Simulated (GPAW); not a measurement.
Crystal: Ti.

```
Ti
1.0
    -1.64100    1.64100    1.64100
     1.64100   -1.64100    1.64100
     1.64100    1.64100   -1.64100
Ti
1
Direct
  0.00000 0.00000 0.00000
```

This isn't the form of Ti at room conditions, which is hcp.

```yaml
Program: GPAW 26.7.0
Task: relaxation of cell and atoms
Functional: PBEsol
Dispersion: D3(BJ)
Potentials_or_basis: PAW data sets generated in the run's folder for this functional
Cutoff: 600 eV
Basis: pw
k_mesh: 11 × 11 × 11
Occupations: fermi-dirac, width 0.05 eV
Spin: no spin polarisation
```

At the start: pressure -12.6 GPa; volume 17.68 Å³/atom.

Question: Where does the relaxation end?

Answer: Over 4 steps the energy falls by 81.0 meV/atom and the volume is 15.60 Å³/atom (-11.8 %); space group Im-3m (No. 229, to 0.05 Å).

Step by step:
```csv
step,energy change (eV),largest force (eV/Å),pressure (GPa),volume (Å³)
1,0.0000,0.0000,-12.63,17.68
2,-0.0603,0.0000,-7.35,16.65
3,-0.0802,0.0000,0.84,15.49
4,-0.0810,0.0000,-0.04,15.60
```

Final structure:
```xyz
1
Lattice="-1.5740 1.5740 1.5740 1.5740 -1.5740 1.5740 1.5740 1.5740 -1.5740" Properties=species:S:1:pos:R:3 pbc="T T T"
Ti    0.0000    0.0000    0.0000
```

Caveat: the real-space grid changes only in steps as the cell moves; pairwise dispersion overbinds metals, which lowers pressure and volume.

Timing: the PBEsol+D3(BJ) cell relaxation behind this took 26 s of wall time on one thread of Intel Xeon Platinum 8375C (Ice Lake). The host was shared, so the time is rough.
